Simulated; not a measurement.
input.yaml for CaPd

```yaml
crystal:
  lattice:
    - [3.50568548, 0.0, 0.0]
    - [0.0, 3.50568548, 0.0]
    - [0.0, 0.0, 3.50568548]
  atoms:
    - { symbol: Ca, position: [0.0, 0.0, 0.0] }
    - { symbol: Pd, position: [0.5, 0.5, 0.5] }
basis:
  ecutwfc: 200
  ecutrho_ratio: 2
  xc_grid: 1
kpoints:
  mp_grid: { grid: [7, 5, 1], shift: [0.5, 0.5, 0.5] }
hamiltonian:
  xc: pbe
scf:
  occupations: { method: fixed }
  n_extra_bands: 30
  max_iter: 30
  convergence: { dr2_threshold: "1e-7 eV" }
output:
  forces: true
  stress: true
  eigenvalues: true
```

Command:

```bash
dft run input.yaml --threads 1 --pin off --max-ram 1331MiB --backend cpu --events-out ev --progress --plain --runs-dir out
```

Output, shortened (HF is the Harris–Foulkes energy, dr2 the density residual in eV):

```text
Warning: basis.ecutwfc = 200 eV is below the records' recommended 420 eV, and the density's cutoff is lower with it unless basis.ecutrho_ratio is high enough to keep the records' density cutoff: compare with a run at a higher cutoff
Warning: basis.ecutrho_ratio = 2 (ecutrho = 400 eV) is below the records' recommended 1680 eV
Warning: crystal.symmetry: narrowed to the stabiliser of the k-point mesh — unitary ops 48 → 8; excluded 40 operations that carry a point of the 7×5×1 mesh (shift [0.5, 0.5, 0.5]) off the mesh (the run samples exactly the mesh kpoints.mp_grid names, as under crystal.symmetry.detect: false, and its converged state has the mesh's symmetry, not the crystal's …
Warning: output.stress: scf.convergence.dr2_threshold = 1e-7 eV (the SCF's general default) is looser than the 2e-10 eV advised for a printed stress (1e-10 eV for each atom of the cell: 2). What an SCF threshold leaves in a stress goes as its square root …
scf.n_extra_bands = 30 over 14 filled bands (N_el = 28.0): the run solves 44 bands
Pseudopotential: Ca, paw, valence charge 10, recommended cutoff 420 eV (normal)
Pseudopotential: Pd, paw, valence charge 18, recommended cutoff 420 eV (normal)
Crystal: 2 atoms, lattice volume = 43.084 Å³
Basis set: ecut = 200 eV, 257 PW (Γ)
Bands: 44, of which v1, the nominal top of the filled ones, is band 14 counted from 1 (13 counted from 0)
Symmetry: 8 space group operations
k-points: 12 of 35
Initial density: superposition of atomic densities, corrected by the library's trained network
SCF iter   1: HF=-8777.138206 eV  Δρ=1.15e-1  dr2=3.80e0
SCF iter   2: HF=-8776.543866 eV  Δρ=5.89e-2  dr2=2.11e0
SCF iter   3: HF=-8776.135241 eV  Δρ=2.87e-2  dr2=1.74e-1
SCF iter   4: HF=-8776.121240 eV  Δρ=6.52e-3  dr2=3.23e-2
   ...
SCF iter   7: HF=-8776.114898 eV  Δρ=3.08e-5  dr2=5.91e-7
SCF iter   8: HF=-8776.114904 eV  Δρ=7.43e-6  dr2=3.96e-8
SCF iter   9: F=-8776.114904 eV  HF=-8776.114904 eV  Δρ=7.17e-7  dr2=3.53e-10
SCF 1 converged in 9 iterations: F = -8776.114904 eV  dr2 = 3.53e-10
SCF converged after 9 iterations
Free energy (F): -8776.114904 eV
E sigma→0 (E₀):  -8776.114904 eV
Fermi energy:    12.542120 eV
--- Forces (eV/Å), atoms counted from 1 ---
  atom   1  Ca     0.00000000     0.00000000     0.00000000
  atom   2  Pd     0.00000000     0.00000000     0.00000000
--- Stress (GPa, compression-positive) ---
        5.811479       0.000000       0.000000
        0.000000       6.095125       0.000000
        0.000000       0.000000      27.379402
  P = ⅓ Tr σ = 13.0953 GPa (130.953 kbar)
```

These settings were drawn at random to show what each does; none of the numbers is a converged property of the crystal.

Cost: of two timed runs behind this (PBE single point; inputs of 2 atoms), the shorter needed 0.45 s of wall time and the longer 0.5 s, on one thread (processor not recorded). The program was a development build.
